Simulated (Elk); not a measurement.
# LiCl under changes of volume

One of the cells (16.871 Å³/atom); the others are scaled copies at fixed shape and fractional positions:

```
Cl Li
1.0
     0.00000    2.56477    2.56477
     2.56477    0.00000    2.56477
     2.56477    2.56477    0.00000
Cl Li
1 1
Direct
  0.50000 0.50000 0.50000
  0.00000 0.00000 0.00000
```

| Property | Result |
| --- | --- |
| Program | Elk 11.2.3 (patched build) |
| Functional | PBEsol |
| Potentials or basis | APW+lo converged |
| rgkmax | 10 |
| k mesh | 9 × 9 × 9 |
| Occupations | fermi-dirac, width 0.05 eV |
| Spin | no spin polarisation |

```csv
volume (Å³/atom),energy over the lowest point (meV/atom),gap on the mesh (eV)
15.859,0.95,6.49
16.196,0.00,6.36
16.534,0.60,6.24
16.871,2.59,6.13
17.209,?,?
17.546,10.17,5.91
17.883,15.52,5.81
```

Question: What does the run at 17.209 Å³/atom give?

Answer: Energy over the lowest point 5.83 meV/atom; gap on the mesh 6.02 eV.

Worked out: A Birch-Murnaghan fit of order 3 (a polynomial in V^(-2/3)) to the other rows has its minimum at 16.23 Å³/atom with B0 = V·E''(V) = 35 GPa and B' = 4.2. It gives 5.83 meV/atom at 17.209 Å³/atom, against the run's 5.83. A straight line through the other rows of the gap, of slope -5.64 eV per unit of ln V (its deformation potential), gives 6.02 eV, against the run's 6.02.

Energies are extrapolated to zero smearing.

Caveats: an odd mesh through Γ misses points on the zone boundary, where band edges often lie.

Cost: 7 timed runs behind this (PBEsol equation of state; inputs of 2 atoms) needed 20 to 24 s of wall time each (median 23 s), on 4 threads of Arm Neoverse V2. Launch command: `OMP_NUM_THREADS=4 elk`. The hosts were shared, so the times are rough.
